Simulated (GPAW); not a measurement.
The system is SiC (Moissanite 3C).

```
CELL_PARAMETERS angstrom
3.08157 0.00000 0.00000
1.54079 2.66872 0.00000
1.54079 0.88957 2.51609
ATOMIC_POSITIONS crystal
Si 0.00000 0.00000 0.00000
C 0.75000 0.75000 0.75000
```

Base run:

```yaml
Program: GPAW 26.7.0
Functional: BLYP
Potentials_or_basis: PAW data sets generated in the run's folder for this functional
Cutoff: 800 eV
Basis: pw
k_mesh: 10 × 10 × 10
Occupations: fermi-dirac, width 0.05 eV
Spin: no spin polarisation
```

Its results: band gap on the k mesh 1.70 eV, indirect (least direct gap 4.82 eV); pressure 8.7 GPa.

The run is repeated on the same cell with these changes: functional from BLYP to PW91; band points from 60 to 80. What comes out?

Band gap on the k mesh 1.39 eV, indirect (least direct gap 4.57 eV); pressure 4.0 GPa.

Wall time of the runs with 2 atoms in the input: PW91 band structure, 29 s on one thread of Arm Neoverse V1; BLYP band structure, 39 s on one thread of Arm Neoverse N1. Each time covers all that its run computed. The hosts were shared with other jobs.
